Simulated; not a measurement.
Crystal: MgCd3.

```
Cd Mg
1.0
     0.00000    3.54033    3.54033
     3.54033    0.00000    3.54033
     3.54033    3.54033    0.00000
Cd Mg
3 1
Direct
  0.75000 0.75000 0.75000
  0.25000 0.25000 0.25000
  0.00000 0.00000 0.00000
  0.50000 0.50000 0.50000
```

The cell comes from a database or a generator and needn't be the stable form of this composition.

| Property | Result |
| --- | --- |
| Program | unnamed code |
| Task | relaxation of cell and atoms |
| Functional | LDA |
| Potentials or basis | PseudoDojo standard |
| Cutoff | 1388 eV |
| Density cutoff | 5551 eV |
| k mesh | 7 × 7 × 7 |
| Occupations | gaussian, width 0.15 eV |
| Spin | no spin polarisation |

At the start: volume 22.19 Å³/atom.

**Question.** Where does the relaxation end?

**Answer.** Over 7 steps the energy falls by 39.0 meV/atom and the volume is 19.91 Å³/atom (-10.2 %); space group Fm-3m (No. 225, to 0.05 Å).

The path:
| step | energy change (eV) | largest force (eV/Å) | volume (Å³) |
| --- | --- | --- | --- |
| 1 | 0.0000 | 0.0000 | 88.75 |
| 2 | -0.1560 | 0.0000 | 78.72 |
| 3 | -0.1577 | 0.0000 | 80.01 |
| 4 | -0.1580 | 0.0000 | 79.77 |
| 5 | -0.1561 | 0.0000 | 79.77 |
| 6 | -0.1562 | 0.0000 | 79.66 |
| 7 | -0.1562 | 0.0000 | 79.66 |

Final structure:
```yaml
crystal:
  lattice:
    - [0.00000, 3.41504, 3.41504]
    - [3.41504, 0.00000, 3.41504]
    - [3.41504, 3.41504, 0.00000]
  atoms:
    - { symbol: Cd, position: [0.75000, 0.75000, 0.75000] }
    - { symbol: Cd, position: [0.25000, 0.25000, 0.25000] }
    - { symbol: Cd, position: [0.00000, 0.00000, 0.00000] }
    - { symbol: Mg, position: [0.50000, 0.50000, 0.50000] }
```

Run time: the LDA cell relaxation behind this (4 atoms in its input) needed 45 s on 2 threads of Arm Neoverse V1. The host was shared, so the time is rough. The program was a development build.
